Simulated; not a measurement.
# 4 guesses for FeB4 and where they end

Method: DFT PBE, scalar-relativistic, plane waves, PAW. All cells share a 420 eV cutoff and Γ-centred k meshes spaced at most about 0.3 Å⁻¹ (about 0.25 or finer for metals, 2π included). Collinear spin in cells that started with moments and kept them past the coarse steps, no spin elsewhere.

Each guess was relaxed in cell and atoms at zero pressure, within the symmetry of its start. These are static total energies at zero pressure. Coordination counts B atoms around Fe (those within 1.25 times the shortest such distance or 1.15 times the sum of covalent radii, 1.27 where that leaves under three).

| guess | made from | start group | V start (Å³/atom) | end group | V end (Å³/atom) | coordination at the end | gap on mesh (eV) | largest moment (μB) | E over the lowest end (meV/atom) |
| --- | --- | --- | --- | --- | --- | --- | --- | --- | --- |
| 1 | random cell | P-3m1 | 8.7 | ? | ? | ? | ? | ? | ? |
| 2 | random cell | P6/mmm | 9.9 | P6/mmm | 9.9 | Fe 8 | 0 | 0.3 | 697 |
| 3 | random cell | P-6m2 | 8.1 | P-6m2 | 8.1 | Fe 6 | 0 | 0.9 | 842 |
| 4 | a cell as deposited in COD | Pnnm | 7.3 | Pnnm | 7.2 | Fe 12 | 0 | - | 0 |

Guess 1 as it starts:

```cif
data_structure
_symmetry_space_group_name_H-M 'P 1'
_symmetry_Int_Tables_number 1
_cell_length_a 3.0819
_cell_length_b 3.0819
_cell_length_c 5.2730
_cell_angle_alpha 90.000
_cell_angle_beta 90.000
_cell_angle_gamma 120.000
_cell_volume 43.38
loop_
_atom_site_label
_atom_site_type_symbol
_atom_site_fract_x
_atom_site_fract_y
_atom_site_fract_z
_atom_site_occupancy
Fe1 Fe 0.00000 0.00000 0.00000 1
B1 B 0.33333 0.66667 0.35987 1
B2 B 0.66667 0.33333 0.64013 1
B3 B 0.00000 0.00000 0.36681 1
B4 B 0.00000 0.00000 0.63319 1
```

**Question.** Fill in the missing row: what does this guess relax into, and where does it rank?

**Answer.** It ends in space group P-3m1 (No. 164), with a = 2.865 Å, c = 5.714 Å, 8.1 Å³/atom and no gap, with moments up to 1.3 μB. It lies 0.46 eV/atom over the lowest end, above guess 4 and below guess 2. Counting B atoms around Fe, this end has Fe 8 and the lowest (guess 4) has Fe 12. This end holds B–B nets (shortest 1.68 Å); the lowest (guess 4) holds B–B bonds in all directions (shortest 1.70 Å).

```
CELL_PARAMETERS angstrom
2.86455 0.00000 0.00000
-1.43228 2.48078 0.00000
0.00000 0.00000 5.71366
ATOMIC_POSITIONS crystal
Fe 0.00000 0.00000 0.00000
B 0.33333 0.66667 0.23174
B 0.66667 0.33333 0.76826
B 0.00000 0.00000 0.35288
B 0.00000 0.00000 0.64712
```

The zero of energy is the elements' standard structures at the same level; no fitted shifts are applied.

**Question.** Is the lowest end bound against the elements?

**Answer.** Yes: its formation energy is −0.17 eV/atom. Whether it is stable depends on the other phases of the system, which aren't compared here.

The magnetic state reached may not be the lowest. Trial moments died out on the coarse mesh in Pnnm; another magnetic start might hold. With atoms moved at random, Pnnm came back. Other cells relaxed within their symmetry can be saddle points. Some candidate types were left out of the draw beforehand, so a known form may be missing.

Wall-clock times, where recorded: PBE single point (10 atoms), 31 s; PBE cell relaxation (4 runs, 5 to 10 atoms), 77 s to 4.4 min each. They ran on one thread of Arm Neoverse V1. Launch command: `dft run input.yaml --threads 1 --pin off --max-ram 2560MiB --backend cpu --events-out ev --progress --plain --runs-dir out`. The times give a sense of scale, and aren't a controlled comparison. The hosts were shared with other jobs. The program was a development build.
